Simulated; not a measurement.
# LaN: the effect of functional

The system is LaN.

```xyz
4
Lattice="4.4585 0.0000 0.0000 0.0000 4.4585 0.0000 0.0000 0.0000 3.7561" Properties=species:S:1:pos:R:3 pbc="T T T"
La    0.0000    2.2292    2.7739
La    2.2292    0.0000    0.9822
N     0.0000    0.0000    0.0000
N     2.2292    2.2292    0.0000
```

The cell comes from a database or a generator and needn't be the stable form of this composition.

Alike in all runs:

* Program: an electronic-structure code
* Task: band structure
* Potentials or basis: all-electron LAPW, scalar-relativistic
* Cutoff: 232 eV (chosen from the basis error)
* Basis error allowed: 0.002 eV/atom
* k mesh: 6 × 6 × 7
* Occupations: fermi-dirac, width 0.05 eV
* Spin: no spin polarisation

```tsv
functional	gap on the mesh (eV)	pressure (GPa)	largest force (eV/Å)
PBEsol	1.63	-4.1	0.14
LDA	1.62	-6.6	0.24
r2SCAN	?	?	?
```

What does the run with functional r2SCAN give?

gap on the mesh 2.01 eV; pressure -0.9 GPa; largest force 0.02 eV/Å.

Caveats: spin-orbit coupling is left out, which moves the levels of the heavy elements.

Wall times with 4 atoms in the input: LDA band structure, 11 s; PBEsol band structure, 12 s; r2SCAN band structure, 13 s. They ran on 4 threads of AMD EPYC 7B13 (Zen 3). The times give a sense of scale, and aren't a controlled comparison. The hosts were shared, and the program was a development build.
